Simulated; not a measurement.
Crystal: LaTe.

```xyz
2
Lattice="0.0000 3.2180 3.2180 3.2180 0.0000 3.2180 3.2180 3.2180 0.0000" Properties=species:S:1:pos:R:3 pbc="T T T"
La    0.0000    0.0000    0.0000
Te    3.2180    3.2180    3.2180
```

```yaml
Program: an electronic-structure code
Task: relaxation of cell and atoms
Functional: PBEsol
Dispersion: D3(BJ)
Potentials_or_basis: built-in PAW
Cutoff: "420 eV (not typed: the program's choice for these potentials)"
k_mesh: 7 × 7 × 7
Occupations: fermi-dirac, width 0.05 eV
Spin: no spin polarisation
```

At the start: volume 33.32 Å³/atom.

**Question.** How do energy, volume and symmetry change on relaxing?

**Answer.** It ends after 5 steps and the volume is 31.35 Å³/atom (-5.9 %); space group Fm-3m (No. 225, to 0.05 Å).

The path:
| step | energy change (eV) | largest force (eV/Å) | volume (Å³) |
| --- | --- | --- | --- |
| 1 | 0.0000 | 0.0000 | 66.65 |
| 2 | -0.0150 | 0.0000 | 59.68 |
| 3 | -0.0477 | 0.0000 | 63.01 |
| 4 | -0.0481 | 0.0000 | 62.71 |
| 5 | -0.0477 | 0.0000 | 62.71 |

Final structure:
```
La Te
1.0
     0.00000    3.15329    3.15329
     3.15329    0.00000    3.15329
     3.15329    3.15329    0.00000
La Te
1 1
Direct
  0.00000 0.00000 0.00000
  0.50000 0.50000 0.50000
```

Caveat: the plane-wave basis is chosen anew once the cell has moved, so the energies of steps on either side of that aren't comparable; pairwise dispersion overbinds metals, which lowers pressure and volume; the PAW data sets come from PBE, with cores solved anew for the run's functional, which leaves a small shift of forces and pressure.

Timing: the PBEsol+D3(BJ) cell relaxation behind this (2 atoms in its input) took 5.4 s of wall time on 2 threads of AMD EPYC 7R43 (Zen 3), with a peak memory of 0.4 GiB. The command was `dft run input.yaml --threads 2 --pin off --max-ram 5632MiB --backend cpu --events-out ev --progress --plain --runs-dir out`. The host was shared, so the time is rough. The program was a development build.
